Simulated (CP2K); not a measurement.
Set up this calculation in CP2K 2026.2, as the native input.

```
Task                                : single point
Functional                          : PBEsol
Potentials or basis                 : POTENTIAL_UZH W GTH-PBE-q14, Nb GTH-PBE-q13; TZVP-MOLOPT-PBE-GTH basis
Density cutoff                      : 6123 eV
k mesh                              : 10 × 10 × 6
Occupations                         : fermi-dirac, width 0.05 eV
Spin                                : no spin polarisation
SCF solver                          : diagonalisation with k points
Quickstep method                    : GPW
EPS_DEFAULT                         : 1.0E-10
EPS_SCF                             : 1.0E-6
MAX_SCF                             : 100
SCF_GUESS                           : ATOMIC
k points reduced by the point group : yes
Mesh centred on Gamma               : yes
CHOLESKY                            : OFF
EPS_EIGVAL                          : 1.0E-7
MIXING METHOD                       : BROYDEN_MIXING
MIXING ALPHA                        : 0.4
NBUFFER                             : 8
NGRIDS                              : 4
Basis sets                          : W TZVP-MOLOPT-PBE-GTH-q14, Nb TZVP-MOLOPT-PBE-GTH-q13
Potentials                          : W GTH-PBE-q14 of POTENTIAL_UZH, Nb GTH-PBE-q13 of POTENTIAL_UZH
ADDED_MOS                           : [16]
REL_CUTOFF (Ry)                     : 60 Ry
MIXING BETA (1/bohr)                : 1.5 1/bohr
CUTOFF of the grids                 : 450 Ry
```

The system is NbW.

```
W Nb
1.0
     2.79024    0.00000    0.00000
    -0.91508    2.63592    0.00000
     0.00000    0.00000    4.59849
W Nb
1 1
Direct
  0.49160 0.50511 0.50362
  0.99746 0.01451 0.00311
```

The cell comes from a database or a generator and needn't be the stable form of this composition.

The cell isn't the ideal one: atoms moved at random, drawn with an rms of 0.05 Å.

The input as run:

nbw_scf.inp

```
&GLOBAL
  PROJECT nbw_scf
  RUN_TYPE ENERGY_FORCE
  PRINT_LEVEL LOW
&END GLOBAL
&FORCE_EVAL
  METHOD QS
  STRESS_TENSOR ANALYTICAL
  &DFT
    BASIS_SET_FILE_NAME BASIS_MOLOPT_UZH
    POTENTIAL_FILE_NAME POTENTIAL_UZH
    &MGRID
      CUTOFF 450
      REL_CUTOFF 60
      NGRIDS 4
    &END MGRID
    &QS
      METHOD GPW
      EPS_DEFAULT 1.0E-10
    &END QS
    &KPOINTS
      SCHEME MONKHORST-PACK 10 10 6
      GAMMA_CENTERED T
      SYMMETRY T
      SYMMETRY_BACKEND SPGLIB
    &END KPOINTS
    &SCF
      SCF_GUESS ATOMIC
      EPS_SCF 1.0E-6
      MAX_SCF 100
      ADDED_MOS 16
      CHOLESKY OFF
      EPS_EIGVAL 1.0E-7
      &DIAGONALIZATION ON
        ALGORITHM STANDARD
      &END DIAGONALIZATION
      &MIXING ON
        METHOD BROYDEN_MIXING
        ALPHA 0.4
        BETA 1.5
        NBUFFER 8
      &END MIXING
      &SMEAR ON
        METHOD FERMI_DIRAC
        ELECTRONIC_TEMPERATURE [K] 580.226
      &END SMEAR
    &END SCF
    &XC
      &XC_FUNCTIONAL
        &GGA_X_PBE_SOL
        &END GGA_X_PBE_SOL
        &GGA_C_PBE_SOL
        &END GGA_C_PBE_SOL
      &END XC_FUNCTIONAL
    &END XC
    &PRINT
      &KPOINTS ON
      &END KPOINTS
      &MULLIKEN ON
      &END MULLIKEN
      &MO ON
        ENERGIES T
        OCCUPATION_NUMBERS T
        &EACH
          QS_SCF 0
        &END EACH
        ADD_LAST NUMERIC
      &END MO
      &LOWDIN ON
      &END LOWDIN
      &HIRSHFELD ON
        SHAPE_FUNCTION DENSITY
      &END HIRSHFELD
    &END PRINT
  &END DFT
  &SUBSYS
    &CELL
      A 2.7902430850 0.0000000000 0.0000000000
      B -0.9150821768 2.6359212969 0.0000000000
      C 0.0000000000 0.0000000000 4.5984946638
      PERIODIC XYZ
    &END CELL
    &COORD
      SCALED
      W   0.4916020000 0.5051060000 0.5036180000
      Nb  -0.0025430000 0.0145110000 0.0031080000
    &END COORD
    &KIND W
      BASIS_SET TZVP-MOLOPT-PBE-GTH-q14
      POTENTIAL GTH-PBE-q14
    &END KIND
    &KIND Nb
      BASIS_SET TZVP-MOLOPT-PBE-GTH-q13
      POTENTIAL GTH-PBE-q13
    &END KIND
    &PRINT
      &ATOMIC_COORDINATES ON
      &END ATOMIC_COORDINATES
      &CELL ON
      &END CELL
    &END PRINT
  &END SUBSYS
  &PRINT
    &FORCES ON
    &END FORCES
    &STRESS_TENSOR ON
    &END STRESS_TENSOR
  &END PRINT
&END FORCE_EVAL
```

Potentials or basis: POTENTIAL_UZH W GTH-PBE-q14, Nb GTH-PBE-q13; TZVP-MOLOPT-PBE-GTH basis.

Run with:

```bash
$ OMP_NUM_THREADS=1 cp2k.psmp -i nbw_scf.inp -o nbw_scf.out
```

Results of the run:

```
Pressure               : -5.6 GPa
Largest force          : 0.192 eV/Å
Band gap on the k mesh : none (metal or under the smearing width)
Mulliken charges       : W -0.21; Nb +0.21 e
Hirshfeld charges      : W -0.08; Nb +0.08 e
```

Caveat: Mulliken charges move with the basis; the potentials were made for another functional, which shifts forces and pressure; the basis of atomic orbitals isn't converged, which shifts pressures, moduli and gaps.

Wall time 2.4 min on 1 thread of Intel(R) Xeon(R) Platinum 8488C (Sapphire Rapids), with other jobs on the host, peak memory 0.55 GiB.
